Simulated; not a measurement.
A crystal relaxed with r2SCAN has space group Fm-3m (No. 225) and a = 8.427 Å.

| atom | site | x | y | z |
| --- | --- | --- | --- | --- |
| Ca | 4a | 0.0000 | 0.0000 | 0.0000 |
| Xx | 4b | 0.5000 | 0.0000 | 0.0000 |
| F | 24e | 0.0000 | 0.0000 | 0.7336 |

With r2SCAN the gap is 6.67 eV and direct, at Γ. With HSE06 the gap is 8.09 eV and direct, at Γ. With PBE the gap is 5.80 eV and direct, at Γ. Meshes: r2SCAN 6×6×6, HSE06 4×4×4, PBE 6×6×6. r2SCAN's ε∞ is 1.8 in all directions.

**Question.** Which element is Xx?
A. Sn
B. Ti
C. Hf
D. Ge

**Answer.** A. Xx is Sn: an 8-atom cell of CaSnF6 (Fm-3m) from a materials database. Ca has 6 F at 2.24 Å; Sn has 6 F at 1.97 Å; F has 1 Sn at 1.97 Å and 1 Ca at 2.24 Å.

Spin-unpolarised throughout; all numbers are computed.

The runs are scalar-relativistic, without spin-orbit coupling.

The meshes of the hybrids are coarse, so their gaps aren't converged to the digits shown.

For some runs the program warns that the potential is rough where the density is thin, which bears on empty states near the vacuum.

Run times: 7 timed runs behind this (inputs of 8 atoms) took 4 to 76 s of wall time each (median 25 s), on 4 threads of Arm Neoverse V1. For example: PBE band structure, 4 s; r2SCAN single point, 7.1 s; r2SCAN relaxation, 25 s; HSE06 single point, 76 s. This isn't a like-for-like benchmark. The hosts were shared, and the program was a development build.
